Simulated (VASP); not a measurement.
# Ca8TeF15 (a cell with a defect) in VASP: a series of runs, part 2 of 2

VASP 6.6.1. Earlier steps stand in the parts before.

## (3) Electric field gradients, PBE

File INCAR:

```
SYSTEM = Ca8TeF15
PREC = Accurate
ENCUT = 520
EDIFF = 1E-8
ISMEAR = -1
SIGMA = 0.01
LREAL = Auto
LASPH = .True.
NELM = 60
ALGO = Fast
ISIF = 2
LWAVE = .False.
LCHARG = .False.
GGA = PE
LEFG = .True.
NELECT = 193.0
NBANDS = 114
```

File KPOINTS:

```
Automatic mesh
0
Gamma
  3 3 3
  0 0 0
```

File POSCAR:

```
Ca8TeF15
1.0
    0.0000000000      5.5160519364      5.5160519364
    5.5160519364      0.0000000000      5.5160519364
    5.5160519364      5.5160519364      0.0000000000
Ca Te F
8 1 15
Direct
    0.0000000000      0.0000000000      0.0000000000
    0.0000000000      0.0000000000      0.5000000000
    0.0000000000      0.5000000000      0.0000000000
    0.0000000000      0.5000000000      0.5000000000
    0.5000000000      0.0000000000      0.0000000000
    0.5000000000      0.0000000000      0.5000000000
    0.5000000000      0.5000000000      0.0000000000
    0.5000000000      0.5000000000      0.5000000000
    0.3750000000      0.3750000000      0.3750000000
    0.3750000000      0.3750000000      0.8750000000
    0.3750000000      0.8750000000      0.3750000000
    0.3750000000      0.8750000000      0.8750000000
    0.8750000000      0.3750000000      0.3750000000
    0.8750000000      0.3750000000      0.8750000000
    0.8750000000      0.8750000000      0.3750000000
    0.8750000000      0.8750000000      0.8750000000
    0.1250000000      0.1250000000      0.1250000000
    0.1250000000      0.1250000000      0.6250000000
    0.1250000000      0.6250000000      0.1250000000
    0.1250000000      0.6250000000      0.6250000000
    0.6250000000      0.1250000000      0.1250000000
    0.6250000000      0.1250000000      0.6250000000
    0.6250000000      0.6250000000      0.1250000000
    0.6250000000      0.6250000000      0.6250000000
```

Potentials or basis: VASP PAW PBE potentials, release 64 (Ca_sv, Te, F).

Launch:

```
> cat potpaw_PBE.64/Ca_sv/POTCAR potpaw_PBE.64/Te/POTCAR potpaw_PBE.64/F/POTCAR > POTCAR
> mpirun -np 1 vasp_std > vasp.out
```

OUTCAR:

```text
SYSTEM = Ca8TeF15
   PREC = Accurate
   ENCUT = 520
   EDIFF = 1E-8
   ISMEAR = -1
   LREAL = Auto
   LASPH = .True.
   NELM = 60
   ISIF = 2
   GGA = PE
   NELECT = 193.0

 ion  position               nearest neighbor table
   1  0.000  0.000  0.000-  12 2.39  14 2.39  15 2.39  16 2.39  17 2.39  18 2.39  19 2.39  21 2.39

   2  0.000  0.000  0.500-  11 2.39  13 2.39  15 2.39  16 2.39  17 2.39  18 2.39  20 2.39  22 2.39

   3  0.000  0.500  0.000-  10 2.39  13 2.39  14 2.39  16 2.39  17 2.39  19 2.39  20 2.39  23 2.39
[... 14 lines left out ...]
  11  0.375  0.875  0.375-   2 2.39   5 2.39   6 2.39   8 2.39
  12  0.375  0.875  0.875-   1 2.39   5 2.39   6 2.39   7 2.39
  13  0.875  0.375  0.375-   2 2.39   3 2.39   4 2.39   8 2.39
  14  0.875  0.375  0.875-   1 2.39   3 2.39   4 2.39   7 2.39
  15  0.875  0.875  0.375-   1 2.39   2 2.39   4 2.39   6 2.39
  16  0.875  0.875  0.875-   1 2.39   2 2.39   3 2.39   5 2.39
  17  0.125  0.125  0.125-   1 2.39   2 2.39   3 2.39   5 2.39
  18  0.125  0.125  0.625-   1 2.39   2 2.39   4 2.39   6 2.39   9 2.76
  19  0.125  0.625  0.125-   1 2.39   3 2.39   4 2.39   7 2.39   9 2.76
  20  0.125  0.625  0.625-   2 2.39   3 2.39   4 2.39   8 2.39   9 2.76
  21  0.625  0.125  0.125-   1 2.39   5 2.39   6 2.39   7 2.39   9 2.76
  22  0.625  0.125  0.625-   2 2.39   5 2.39   6 2.39   8 2.39   9 2.76
  23  0.625  0.625  0.125-   3 2.39   5 2.39   7 2.39   8 2.39   9 2.76
  24  0.625  0.625  0.625-   4 2.39   6 2.39   7 2.39   8 2.39

  LATTYP: Found a face centered cubic cell.
 ALAT       =    11.0321038728

  Lattice vectors:

 A1 = (   0.0000000000,   5.5160519364,   5.5160519364)
 A2 = (   5.5160519364,   0.0000000000,   5.5160519364)
 A3 = (   5.5160519364,   5.5160519364,   0.0000000000)

Analysis of symmetry for initial positions (statically):
=====================================================================
 Subroutine PRICEL returns:
 Original cell was already a primitive cell.
[... 664 lines left out ...]
     0.000000000  5.516051936  5.516051936    -0.090644542  0.090644542  0.090644542
     5.516051936  0.000000000  5.516051936     0.090644542 -0.090644542  0.090644542
     5.516051936  5.516051936  0.000000000     0.090644542  0.090644542 -0.090644542

 POSITION                                       TOTAL-FORCE (eV/Angst)
 -----------------------------------------------------------------------------------
      0.00000      0.00000      0.00000         0.000085      0.000085      0.000085
      2.75803      2.75803      0.00000        -0.000085     -0.000085      0.000085
      2.75803      0.00000      2.75803        -0.000085      0.000085     -0.000085
      5.51605      2.75803      2.75803         3.255501     -3.255501     -3.255501
      0.00000      2.75803      2.75803         0.000085     -0.000085     -0.000085
      2.75803      5.51605      2.75803        -3.255501      3.255501     -3.255501
[... 16 lines left out ...]
      4.13704      4.13704      6.89506        -0.000000     -0.000000      1.537644
      6.89506      6.89506      6.89506        -0.000000     -0.000000     -0.000000
 -----------------------------------------------------------------------------------
    total drift:                               -0.000000     -0.000000     -0.000000

  FREE ENERGIE OF THE ION-ELECTRON SYSTEM (eV)
  ---------------------------------------------------
  free  energy   TOTEN  =      -114.8874078743 eV

  energy  without entropy=     -114.8835854974  energy(sigma->0) =     -114.88549669

 Electric field gradients (V/A^2)
---------------------------------------------------------------------
 ion       V_xx      V_yy      V_zz      V_xy      V_xz      V_yz
---------------------------------------------------------------------
   1       0.000    -0.000     0.000     1.023     1.023     1.023
   2       0.000     0.000    -0.000     1.023    -1.023    -1.023
   3       0.000    -0.000     0.000    -1.023     1.023    -1.023
   4      -0.000     0.000     0.000    20.707    20.707   -20.707
   5      -0.000     0.000     0.000    -1.023    -1.023     1.023
   6       0.000    -0.000     0.000    20.707   -20.707    20.707
[... 16 lines left out ...]
  23       6.331     6.331   -12.662     0.324     0.000     0.000
  24       0.000    -0.000    -0.000     0.000     0.000     0.000
---------------------------------------------------------------------

 Electric field gradients after diagonalization (V/A^2)
 (convention: |V_zz| > |V_xx| > |V_yy|)
----------------------------------------------------------------------
 ion       V_xx      V_yy      V_zz     asymmetry (V_yy - V_xx)/ V_zz
----------------------------------------------------------------------
   1      -1.023    -1.023     2.046       0.000
   2      -1.023    -1.023     2.046       0.000
   3      -1.023    -1.023     2.046       0.000
   4      20.707    20.707   -41.415       0.000
   5      -1.023    -1.023     2.046       0.000
   6      20.707    20.707   -41.415       0.000
[... 16 lines left out ...]
  23       6.655     6.007   -12.662       0.051
  24      -0.000    -0.000     0.000       0.000
----------------------------------------------------------------------

           NMR quadrupolar parameters

 Cq : quadrupolar parameter    Cq=e*Q*V_zz/h
 eta: asymmetry parameters     (V_yy - V_xx)/ V_zz
 Q  : nuclear electric quadrupole moment in mb (millibarn)
----------------------------------------------------------------------
 ion       Cq(MHz)       eta       Q (mb)
----------------------------------------------------------------------
   1       0.005       0.000       1.000
   2       0.005       0.000       1.000
   3       0.005       0.000       1.000
   4      -0.100       0.000       1.000
   5       0.005       0.000       1.000
   6      -0.100       0.000       1.000
[... 16 lines left out ...]
  23      -0.031       0.051       1.000
  24       0.000       0.000       1.000
----------------------------------------------------------------------
```

stdout:

```text
POSCAR found type information on POSCAR CaTeF
 POSCAR found :  3 types and      24 ions
 scaLAPACK will be used
 LDA part: xc-table for (Slater+PW92), standard interpolation
 POSCAR, INCAR and KPOINTS ok, starting setup
 FFT: planning ... GRIDC
[... 50 lines left out ...]
 num prob  num prob  num prob  num prob  num prob WARNING in EDDRMM: call to ZHEGV failed, returncode =   6  3     81
 num prob WARNING in EDDRMM: call to ZHEGV failed, returncode =   6  3     95
 num prob  num prob  num prob  num prob  num prob WARNING in EDDRMM: call to ZHEGV failed, returncode =   8  4     54
 num prob  num prob  num prob  num prob WARNING in EDDRMM: call to ZHEGV failed, returncode =   6  3     94
 num prob  num prob  num prob  num prob  num prob  num prob  num prob  num prob  num prob  num prob  num prob  num prob RMM:  43    -0.114887407976E+03   -0.57051E-07   -0.11059E-07   951   0.748E-04    0.136E-03
 num prob  num pro
```

Run time: 12 min. Hardware: 1 thread of Intel Xeon Platinum 8488C (Sapphire Rapids), shared host; peak memory 0.55 GiB.

Results:

- Free energy: -114.8874 eV
- Largest force: 5.639 eV/Å
- Band gap on the k mesh: none (metal or under the smearing width)

Forces in eV/Å, atoms in the order of the input:
```
Ca   0.000  0.000  0.000
Ca   0.000  0.000  0.000
Ca   0.000  0.000  0.000
Ca   3.256 -3.256 -3.256
Ca   0.000  0.000  0.000
Ca  -3.256  3.256 -3.256
Ca  -3.256 -3.256  3.256
Ca   3.256  3.256  3.256
Te   0.000  0.000  0.000
F    0.000  0.000 -0.145
F    0.000 -0.145  0.000
F    0.145  0.000  0.000
F   -0.145  0.000  0.000
F    0.000  0.145  0.000
F    0.000  0.000  0.145
F    0.000  0.000  0.000
F    0.000  0.000  0.000
F    0.000  0.000 -1.538
F    0.000 -1.538  0.000
F    1.538  0.000  0.000
F   -1.538  0.000  0.000
F    0.000  1.538  0.000
F    0.000  0.000  1.538
F    0.000  0.000  0.000
```

Electric field gradients, principal values (V/Å²):
```csv
atom,Vxx,Vyy,Vzz
1 Ca,-1.023,-1.023,2.046
2 Ca,-1.023,-1.023,2.046
3 Ca,-1.023,-1.023,2.046
4 Ca,20.707,20.707,-41.415
5 Ca,-1.023,-1.023,2.046
6 Ca,20.707,20.707,-41.415
7 Ca,20.707,20.707,-41.415
8 Ca,20.707,20.707,-41.415
9 Te,-0.001,0.001,0.001
10 F,0.377,3.938,-4.316
11 F,0.377,3.938,-4.316
12 F,0.377,3.937,-4.315
13 F,0.377,3.938,-4.316
14 F,0.377,3.937,-4.315
15 F,0.377,3.937,-4.315
16 F,0.000,0.000,0.000
17 F,0.000,0.000,0.000
18 F,6.007,6.655,-12.662
19 F,6.007,6.655,-12.662
20 F,6.007,6.655,-12.662
21 F,6.007,6.655,-12.662
22 F,6.007,6.655,-12.662
23 F,6.007,6.655,-12.662
24 F,0.000,0.000,0.000
```

Caveat: the cell carries a net charge on a neutralising background, which shifts energy and pressure; the cell is charged against a uniform background, so pressure and absolute levels hang on convention; an odd number of electrons without spin polarisation forces a metal; a magnetic or distorted state may lie lower. Spin-orbit coupling is left out, which matters for the levels of Te.
